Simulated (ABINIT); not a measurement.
# AsP (R3m) in ABINIT: notebook

The runs below take AsP through single point, with LDA, LDA-Teter.

Everything below comes from runs of ABINIT 10.8.3 (patched build). Logs are shortened: lines on timing, memory, paths and dates and some standing lists are left out, and cuts for length are marked. The log counts tension as positive stress, the text compression.

**1. The structure**

Symmetry: R3m, No. 160, trigonal system. The conventional cell has a = 3.685 Å, b = 3.685 Å, c = 9.979 Å, α = 90.00°, β = 90.00°, γ = 120.00°. As (site symmetry 3m) is surrounded by 3 P at 2.45 Å. Around P (site symmetry 3m) lie 3 As at 2.45 Å.

The cell comes from a database or a generator and needn't be the stable form of this composition.

**2. Single point, LDA (cell squeezed)**

The input, run.abi:

```
pp_dirpath "./"
pseudos "As.LDA_PW-JTH.xml, P.LDA_PW-JTH.xml"

acell 3.8403296214 3.8403296214 3.8403296214 Angstrom
rprim
     0.4666587716     0.2694255674     0.8424010058
    -0.4666587716     0.2694255674     0.8424010058
     0.0000000000    -0.5388511348     0.8424010058
ntypat 2
znucl 33 15
natom 2
typat 1 2
xred
     0.7725230000     0.7725230000     0.7725230000
     0.2274770000     0.2274770000     0.2274770000
chkprim 0
chksymtnons 0
tolsym 1.0e-6

ecut 408.170794 eV
pawecutdg 30.0

kptopt 1
ngkpt 7 7 7
nshiftk 1
shiftk 0.0 0.0 0.0

ixc 7

nband 14
occopt 3
tsmear 0.05 eV

nstep 100
tolvrs 1.0e-9

iomode 3
prtwf 0
prtden 0
prteig 0
prtebands 0
enunit 1
```

Potentials or basis: JTH PAW LDA v2.0.

Run with:

```console
> abinit run.abi > log 2>&1
```

run.abo:

```text
.Version 10.8.3 of ABINIT
 Symmetries : space group R3 m (#160); Bravais hR (rhombohedral)
================================================================================
 Values of the parameters that define the memory need of the present run
     intxc =       0    ionmov =       0      iscf =      17    lmnmax =      18
     lnmax =       6     mgfft =      27  mpssoang =       3    mqgrid =    3001
     natom =       2  nloc_mem =       2    nspden =       1   nspinor =       1
    nsppol =       1      nsym =       6    n1xccc =       1    ntypat =       2
    occopt =       3   xclevel =       1
       mpw =         681          nfft =       19683          nkpt =          44
 PAW method is used; the additional fine FFT grid is defined by:
   mgfftf=        36    nfftf =     46656
================================================================================
================================================================================

--------------------------------------------------------------------------------
------------- Echo of variables that govern the present computation ------------
--------------------------------------------------------------------------------
 -outvars: echo values of preprocessed input variables --------
            acell      7.2571712177E+00  7.2571712177E+00  7.2571712177E+00 Bohr
              amu      7.49215900E+01  3.09737620E+01
          chkprim           0
      chksymtnons           0
             ecut      1.50000000E+01 Hartree
           enunit           1
              ixc           7
         kptrlatt        7    0    0      0    7    0      0    0    7
          kptrlen      4.74127165E+01
            natom           2
            nband          14
            ngfft          27      27      27
          ngfftdg          36      36      36
             nkpt          44
            nstep         100
             nsym           6
           ntypat           2
           occopt           3
        pawecutdg      3.00000000E+01 Hartree
           prtden           0
        prtebands           0
           prteig           0
            prtwf           0
            rprim      4.6665877160E-01  2.6942556740E-01  8.4240100580E-01
                      -4.6665877160E-01  2.6942556740E-01  8.4240100580E-01
                       0.0000000000E+00 -5.3885113480E-01  8.4240100580E-01
          spgroup         160
           tolsym      1.00000000E-06
           tolvrs      1.00000000E-09
           tsmear      1.83746611E-03 Hartree
            typat      1  2
           useylm           1
           xangst      4.9878641451E-18 -8.5390953491E-17  7.4975617606E+00
                       6.2771661087E-17  2.4012424078E-17  2.2077308464E+00
            xcart      9.4256971874E-18 -1.6136551573E-16  1.4168338340E+01
                       1.1862124792E-16  4.5376905127E-17  4.1720066593E+00
             xred      7.7252300000E-01  7.7252300000E-01  7.7252300000E-01
                       2.2747700000E-01  2.2747700000E-01  2.2747700000E-01
            znucl       33.00000   15.00000

================================================================================

 chkinp: Checking input parameters for consistency.

================================================================================
== DATASET  1 ==================================================================

--- !DatasetInfo
iteration_state: {dtset: 1, }
dimensions: {natom: 2, nkpt: 44, mband: 14, nsppol: 1, nspinor: 1, nspden: 1, mpw: 681, }
cutoff_energies: {ecut:  15.0, pawecutdg:  30.0, }
electrons: {nelect:   2.00000000E+01, charge:   0.00000000E+00, occopt:   3.00000000E+00, tsmear:   1.83746611E-03, }
meta: {optdriver: 0, ionmov: 0, optcell: 0, iscf: 17, paral_kgb: 0, }
...

 Exchange-correlation functional for the present dataset will be:
  LDA: Perdew-Wang 92 LSD fit to Ceperley-Alder data - ixc=7
  J.P.Perdew and Y.Wang, PRB 45, 13244 (1992)

 Real(R)+Recip(G) space primitive vectors, cartesian coordinates (Bohr,Bohr^-1):
 R(1)=  3.3866226  1.9552675  6.1134483  G(1)=  0.1476397  0.0852398  0.0545246
 R(2)= -3.3866226  1.9552675  6.1134483  G(2)= -0.1476397  0.0852398  0.0545246
 R(3)=  0.0000000 -3.9105349  6.1134483  G(3)=  0.0000000 -0.1704797  0.0545246
 Unit cell volume ucvol=  2.4289047E+02 bohr^3
 Angles (23,13,12)=  5.56352556E+01  5.56352556E+01  5.56352556E+01 degrees

 Coarse grid specifications (used for wave-functions):

 getcut: wavevector=  0.0000  0.0000  0.0000  ngfft=  27  27  27
         ecut(hartree)=     15.000   => boxcut(ratio)=   2.05642

 Fine grid specifications (used for densities):

 getcut: wavevector=  0.0000  0.0000  0.0000  ngfft=  36  36  36
         ecut(hartree)=     30.000   => boxcut(ratio)=   2.01209

--- Pseudopotential description ------------------------------------------------
- pspini: atom type   1  psp file is ./As.LDA_PW-JTH.xml
 Pseudopotential format is: paw10
 basis_size (lnmax)=  6 (lmn_size= 18), orbitals=   0   0   1   1   2   2
 Spheres core radius: rc_sph= 2.10391912
 Shapefunction is BESSEL type: shapef(r,l)=aa(1,l)*jl(q(1,l)*r)+aa(2,l)*jl(q(2,l)*r)
 Radius for shape functions =  1.70360438
 Compensation charge density is not taken into account in XC energy/potential

- pspini: atom type   2  psp file is ./P.LDA_PW-JTH.xml
 Pseudopotential format is: paw10
 basis_size (lnmax)=  4 (lmn_size=  8), orbitals=   0   0   1   1
 Spheres core radius: rc_sph= 1.60765221
 Shapefunction is SIN type: shapef(r)=[sin(pi*r/rshp)/(pi*r/rshp)]**2
 Radius for shape functions =  1.60765221
 Compensation charge density is not taken into account in XC energy/potential

   4.41635787E+02                                ecore*ucvol(ha*bohr**3)
--------------------------------------------------------------------------------

================================================================================

--- !BeginCycle
iteration_state: {dtset: 1, }
solver: {iscf: 17, nstep: 100, nline: 4, wfoptalg: 10, }
tolerances: {tolvrs: 1.00E-09, }
...

     iter   Etot(hartree)      deltaE(h)  residm     nres2
 ETOT  1  -120.55016012948    -1.206E+02 2.459E+01 9.746E-01
 ETOT  2  -120.84006924959    -2.899E-01 1.600E-02 1.705E-01
 ETOT  3  -120.83946621847     6.030E-04 2.009E-03 8.863E-03
 ETOT  4  -120.83946039804     5.820E-06 4.861E-04 7.639E-04
 ETOT  5  -120.83945895513     1.443E-06 6.293E-04 7.547E-05
 ETOT  6  -120.83945905761    -1.025E-07 1.126E-04 7.025E-06
 ETOT  7  -120.83945906252    -4.906E-09 1.282E-04 1.719E-06
 ETOT  8  -120.83945905839     4.135E-09 5.410E-05 1.196E-07
 ETOT  9  -120.83945905829     9.797E-11 5.581E-05 8.962E-09
 ETOT 10  -120.83945905829     1.407E-12 3.235E-05 1.023E-09
 ETOT 11  -120.83945905829     2.416E-13 3.222E-05 6.369E-11

 At SCF step   11       nres2   =  6.37E-11 < tolvrs=  1.00E-09 =>converged.

 Cartesian components of stress tensor (hartree/bohr^3)
  sigma(1 1)= -8.77240926E-05  sigma(3 2)=  0.00000000E+00
  sigma(2 2)= -8.77240924E-05  sigma(3 1)=  0.00000000E+00
  sigma(3 3)= -2.19240102E-05  sigma(2 1)=  0.00000000E+00

--- !ResultsGS
iteration_state: {dtset: 1, }
comment   : Summary of ground state results
lattice_vectors:
- [  3.3866226,   1.9552675,   6.1134483, ]
- [ -3.3866226,   1.9552675,   6.1134483, ]
- [  0.0000000,  -3.9105349,   6.1134483, ]
lattice_lengths: [   7.25717,    7.25717,    7.25717, ]
lattice_angles: [ 55.635,  55.635,  55.635, ] # degrees, (23, 13, 12)
lattice_volume:   2.4289047E+02
convergence: {deltae:  2.416E-13, res2:  6.369E-11, residm:  3.222E-05, diffor: null, }
etotal    :  -1.20839459E+02
entropy   :   0.00000000E+00
fermie    :   3.12688816E-01
cartesian_stress_tensor: # hartree/bohr^3
- [ -8.77240926E-05,   0.00000000E+00,   0.00000000E+00, ]
- [  0.00000000E+00,  -8.77240924E-05,   0.00000000E+00, ]
- [  0.00000000E+00,   0.00000000E+00,  -2.19240102E-05, ]
pressure_GPa:   1.9356E+00
xred      :
- [  7.7252E-01,   7.7252E-01,   7.7252E-01, As]
- [  2.2748E-01,   2.2748E-01,   2.2748E-01,  P]
cartesian_forces: # hartree/bohr
- [  1.88661305E-19,  -1.01616551E-18,  -6.88682556E-03, ]
- [ -1.88661305E-19,   1.01616551E-18,   6.88682556E-03, ]
force_length_stats: {min:   6.88682556E-03, max:   6.88682556E-03, mean:   6.88682556E-03, }
...

 Integrated electronic density in atomic spheres:
 ------------------------------------------------
 Atom  Sphere_radius  Integrated_density
    1        2.10392         12.64438246
    2        1.60765          1.56057027

================================================================================

 ----iterations are completed or convergence reached----

 Mean square residual over all n,k,spin=   10.500E-08; max=  32.222E-06
 reduced coordinates (array xred) for    2 atoms
       0.772523000000      0.772523000000      0.772523000000
       0.227477000000      0.227477000000      0.227477000000
 rms dE/dt=  4.2102E-02; max dE/dt=  4.2012E-02; dE/dt below (all hartree)
    1       0.042011889352      0.042011889352      0.042011889352
    2      -0.042192615171     -0.042192615171     -0.042192615171

 cartesian coordinates (angstrom) at end:
    1      0.00000000000000    -0.00000000000000     7.49756176064726
    2      0.00000000000000     0.00000000000000     2.20773084636542

 cartesian forces (hartree/bohr) at end:
    1      0.00000000000000    -0.00000000000000    -0.00688682556359
    2     -0.00000000000000     0.00000000000000     0.00688682556359
 frms,max,avg= 3.9761106E-03 6.8868256E-03   0.000E+00  0.000E+00  1.478E-05 h/b

 cartesian forces (eV/Angstrom) at end:
    1      0.00000000000000    -0.00000000000000    -0.35413480906862
    2     -0.00000000000000     0.00000000000000     0.35413480906862
 frms,max,avg= 2.0445983E-01 3.5413481E-01   0.000E+00  0.000E+00  7.601E-04 e/A
 length scales=  7.257171217657  7.257171217657  7.257171217657 bohr
              =  3.840329621400  3.840329621400  3.840329621400 angstroms
 Fermi (or HOMO) energy (eV) =   8.50870   Average Vxc (eV)= -10.60927
 Eigenvalues (   eV  ) for nkpt=  44  k points:
 kpt#   1, nband= 14, wtk=  0.00292, kpt=  0.0000  0.0000  0.0000 (reduced coord)
 -28.10279  -28.10279  -28.07476  -28.07476  -28.06629   -7.53295    4.00524    5.73017
   5.99022    5.99022   10.11184   11.44659   11.44659   14.74595
 prteigrs : prtvol=0 or 1, do not print more k-points.

--- !EnergyTerms
iteration_state     : {dtset: 1, }
comment             : Components of total free energy in Hartree
kinetic             :  6.51191359348976E+00
hartree             :  3.51343645005599E+01
xc                  : -4.45235828747996E+00
Ewald energy        : -6.55779943109512E+01
psp_core            :  1.81825078242217E+00
local_psp           : -9.51345802795185E+01
PAW spherical_terms :  8.61027409527146E-01
internal            : -1.20839376591951E+02
'-kT*entropy'       : -8.20164925024402E-05
total_energy        : -1.20839458608443E+02
total_energy_eV     : -3.28820918194958E+03
...

--- !EnergyTermsDC
iteration_state     : {dtset: 1, }
comment             : '"Double-counting" decomposition of free energy'
band_energy         : -9.74833923585654E+00
Ewald energy        : -6.55779943109512E+01
psp_core            :  1.81825078242217E+00
xc_dc               : -3.43338951901846E+01
PAW spherical_terms : -1.29973990872239E+01
internal            : -1.20839377041794E+02
'-kT*entropy'       : -8.20164925024402E-05
total_energy_dc     : -1.20839459058287E+02
total_energy_dc_eV  : -3.28820919419044E+03
...

--- !EnergyTermsWithPAWCore
iteration_state     : {dtset: 1, }
comment             : 'Components of total free energy, including PAW core contributions'
Total energy        : -2.59895866477303E+03
Total energy DC     : -2.59895866522288E+03
Total energy (eV)   : -7.07212680644780E+04
Total energy DC (eV): -7.07212680767189E+04
...

 Cartesian components of stress tensor (hartree/bohr^3)
  sigma(1 1)= -8.77240926E-05  sigma(3 2)=  0.00000000E+00
  sigma(2 2)= -8.77240924E-05  sigma(3 1)=  0.00000000E+00
  sigma(3 3)= -2.19240102E-05  sigma(2 1)=  0.00000000E+00

-Cartesian components of stress tensor (GPa)         [Pressure=  1.9356E+00 GPa]
- sigma(1 1)= -2.58093191E+00  sigma(3 2)=  0.00000000E+00
- sigma(2 2)= -2.58093190E+00  sigma(3 1)=  0.00000000E+00
- sigma(3 3)= -6.45026650E-01  sigma(2 1)=  0.00000000E+00

== END DATASET(S) ==============================================================
================================================================================

 -outvars: echo values of variables after computation  --------
            acell      7.2571712177E+00  7.2571712177E+00  7.2571712177E+00 Bohr
           etotal     -1.2083945906E+02
            fcart      1.8866130523E-19 -1.0161655131E-18 -6.8868255636E-03
                      -1.8866130523E-19  1.0161655131E-18  6.8868255636E-03
            rprim      4.6665877160E-01  2.6942556740E-01  8.4240100580E-01
                      -4.6665877160E-01  2.6942556740E-01  8.4240100580E-01
                       0.0000000000E+00 -5.3885113480E-01  8.4240100580E-01
           strten     -8.7724092553E-05 -8.7724092390E-05 -2.1924010227E-05
                       0.0000000000E+00  0.0000000000E+00  0.0000000000E+00
           xangst      4.9878641451E-18 -8.5390953491E-17  7.4975617606E+00
                       6.2771661087E-17  2.4012424078E-17  2.2077308464E+00
             xred      7.7252300000E-01  7.7252300000E-01  7.7252300000E-01
                       2.2747700000E-01  2.2747700000E-01  2.2747700000E-01
 Calculation completed.
```

Wall time 15 s (1 thread of Arm Neoverse V1, shared host); peak memory 0.08 GiB.

What came out:

```
Free energy                                           : -3288.2092 eV
Largest force                                         : 0.354 eV/Å
Band gap on the k mesh                                : 0.11 eV, indirect (least direct gap 0.68 eV)
Valence electrons inside the program's atomic spheres : As 12.64; P 1.56
```

Forces on the atoms (eV/Å):
```
As   0.000  0.000 -0.354
P    0.000  0.000  0.354
```

Levels at points of the mesh, in eV from the valence-band top:
| k point | band 7 | band 8 | band 9 | band 10 | band 11 | band 12 | band 13 | band 14 |
| --- | --- | --- | --- | --- | --- | --- | --- | --- |
| (0.00, 0.00, 0.00) | -4.45 | -2.72 | -2.46 | -2.46 | 1.66 | 3.00 | 3.00 | 6.30 |

Caveat: the cutoff is too short for stress, so the log's stress isn't used; an odd mesh through Γ misses points on the zone boundary, where band edges often lie.

**3. Single point, LDA-Teter**

The input, run.abi:

```
pp_dirpath "./"
pseudos "As.upf, P.upf"

acell 7.4617053139 7.4617053139 7.4617053139
rprim
     0.4666587716     0.2694255674     0.8424010058
    -0.4666587716     0.2694255674     0.8424010058
     0.0000000000    -0.5388511348     0.8424010058
ntypat 2
znucl 33 15
natom 2
typat 1 2
xred
     0.7725230000     0.7725230000     0.7725230000
     0.2274770000     0.2274770000     0.2274770000

ecut 1360.569312 eV

kptopt 1
ngkpt 7 7 7
nshiftk 1
shiftk 0.0 0.0 0.0

ixc 1

nband 18
occopt 3
tsmear 0.05 eV

nstep 100
tolvrs 1.0e-10

iomode 3
prtwf 0
prteig 0
prtebands 0
enunit 1
prtden 1
prtvha 1
prtvclmb 1
prtpot 1
prtelf 1
```

Potentials or basis: PseudoDojo NC SR LDA v0.4 stringent.

Run with:

```console
> abinit run.abi > log 2>&1
```

It took 2.8 min on 1 thread of Intel Xeon Platinum 8259CL at 2.50GHz (Skylake/Cascade Lake), shared host; peak memory 0.13 GiB.

It converged, with:

```
Free energy                                           : -8579.4094 eV
Pressure                                              : -5.3 GPa
Largest force                                         : 0.161 eV/Å
Band gap on the k mesh                                : 0.23 eV, indirect (least direct gap 0.75 eV)
Valence electrons inside the program's atomic spheres : As 20.29; P 2.68
```

Forces on the atoms (eV/Å):
```
As   0.000  0.000  0.161
P    0.000  0.000 -0.161
```

Stress tensor (GPa, compression positive):
```
-5.45  0.00  0.00
 0.00 -5.45  0.00
 0.00  0.00 -4.87
```

Levels at points of the mesh, in eV from the valence-band top:
```
           k point  band 12  band 13  band 14  band 15  band 16  band 17
(0.00, 0.00, 0.00)    -2.32    -2.13    -2.13     1.80     3.02     3.02
```

Caveat: an odd mesh through Γ misses points on the zone boundary, where band edges often lie.
